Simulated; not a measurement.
Free-standing sheet of SiS2:

```yaml
crystal:
  lattice:
    - [5.87304, 0.00000, 0.00000]
    - [0.00000, 7.61688, 0.00000]
    - [0.00000, 0.00000, 32.14501]
  periodic: [true, true, false]
  atoms:
    - { symbol: S, position: [0.18111, 0.63699, 0.45042] }
    - { symbol: S, position: [0.68111, 0.86301, 0.45042] }
    - { symbol: S, position: [0.20483, 0.11361, 0.45782] }
    - { symbol: S, position: [0.70483, 0.38639, 0.45782] }
    - { symbol: Si, position: [0.34321, 0.86407, 0.47595] }
    - { symbol: Si, position: [0.84321, 0.63593, 0.47595] }
    - { symbol: Si, position: [0.67344, 0.36407, 0.52405] }
    - { symbol: Si, position: [0.17344, 0.13593, 0.52405] }
    - { symbol: S, position: [0.81182, 0.61361, 0.54218] }
    - { symbol: S, position: [0.31182, 0.88639, 0.54218] }
    - { symbol: S, position: [0.83554, 0.13699, 0.54958] }
    - { symbol: S, position: [0.33554, 0.36301, 0.54958] }
```

Computed with DFT PBE+D3(BJ), scalar-relativistic, plane waves, PAW. Plane waves to 420 eV, a k mesh through Γ of 4×4×1 on the computed 12-atom cell and Gaussian smearing (0.02 eV); no spin polarisation. No periodic images along c.

Without a field its gap is 3.32 eV.

(1) An external electric field is applied along +c with the atoms held. How do the gap, the energy and the largest force respond?

Answers

(1)
```csv
field (V/Å),gap,ΔE (meV/cell),largest force (eV/Å)
-0.20,3.30 eV,-22.8,0.088
+0.10,3.31 eV,-5.7,0.044
+0.20,3.30 eV,-22.8,0.088
+0.35,3.28 eV,-69.7,0.153
```

Wall times with 12 atoms in the input: PBE+D3(BJ) single point (4 runs), 43 to 47 s each; PBE+D3(BJ) cell relaxation (2 runs), 48 to 93 s each. They ran on 2 threads (processor not recorded). Launch command: `dft run input.yaml --threads 2 --pin off --max-ram 6144MiB --backend cpu --events-out ev --progress --plain --runs-dir out`. This isn't a like-for-like benchmark. The program was a development build.
